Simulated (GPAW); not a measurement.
A run of GPAW 26.7.0 is set up as follows.

The input run.py:

```python
from ase.eos import EquationOfState
from ase.io import Trajectory
from ase.spacegroup import crystal
from ase.units import GPa
from gpaw import GPAW, PW, setup_paths

setup_paths.insert(0, '.')

# Zr 4a
# S 4b
atoms = crystal(['Zr', 'S'],
                basis=[[0.0, 0.0, 0.0],
                       [0.5, 0.0, 0.0]],
                spacegroup=225, setting=1,  # Fm-3m
                cellpar=[5.25, 5.25, 5.25, 90.0, 90.0, 90.0],
                primitive_cell=True)

traj = Trajectory('eos.traj', 'w')
volumes, energies = [], []
for x in [0.94, 0.96, 0.98, 1.0, 1.02, 1.04, 1.06]:
    a = atoms.copy()
    a.set_cell(atoms.cell * x**(1 / 3), scale_atoms=True)
    calc = GPAW(mode=PW(600),
                xc='LDA',
                kpts={'size': (7, 7, 7), 'gamma': True},
                occupations={'name': 'fermi-dirac', 'width': 0.05},
                nbands=19,
                convergence={'density': 1e-05, 'energy': 1e-05},
                maxiter=150,
                txt=f'eos-{x:.2f}.txt')
    a.calc = calc
    energies.append(a.get_potential_energy(force_consistent=True))
    volumes.append(a.get_volume())
    p = -a.get_stress()[:3].mean() / GPa
    calc.write(f'eos-{x:.2f}.gpw')
    traj.write(a)
    print(f'{x:.2f} {volumes[-1]:10.4f} A^3 {energies[-1]:14.6f} eV {p:9.3f} GPa', flush=True)

v0, e0, B = EquationOfState(volumes, energies, eos='birchmurnaghan').fit()
print(f'V0 = {v0:.4f} A^3, E0 = {e0:.6f} eV, B0 = {B / GPa:.2f} GPa')
```

Potentials or basis: PAW data sets generated in the run's folder for this functional, pw.

Run with:

```sh
$ gpaw-setup -f LDA S Zr
$ OMP_NUM_THREADS=1 python run.py
```

Question: What does it give for the equilibrium volume?

Answer: 16.84 Å³/atom (rough: see the caveat).

Question: Estimate the bulk modulus.

Answer: 157 GPa (rough).

Energy against volume, from the lowest point:
```
volume (Å³/atom)  energy (meV/atom)
          17.003               0.00
          17.364               6.82
          17.726              20.09
          18.088              39.07
          18.450              63.10
          18.811              91.70
          19.173             124.28
```

Caveat: the minimum lies near or beyond the end of the volumes run.

Cost: the LDA equation of state behind this (2 atoms in its input) took 61 s on one thread of Arm Neoverse V2. The host was shared with other jobs.
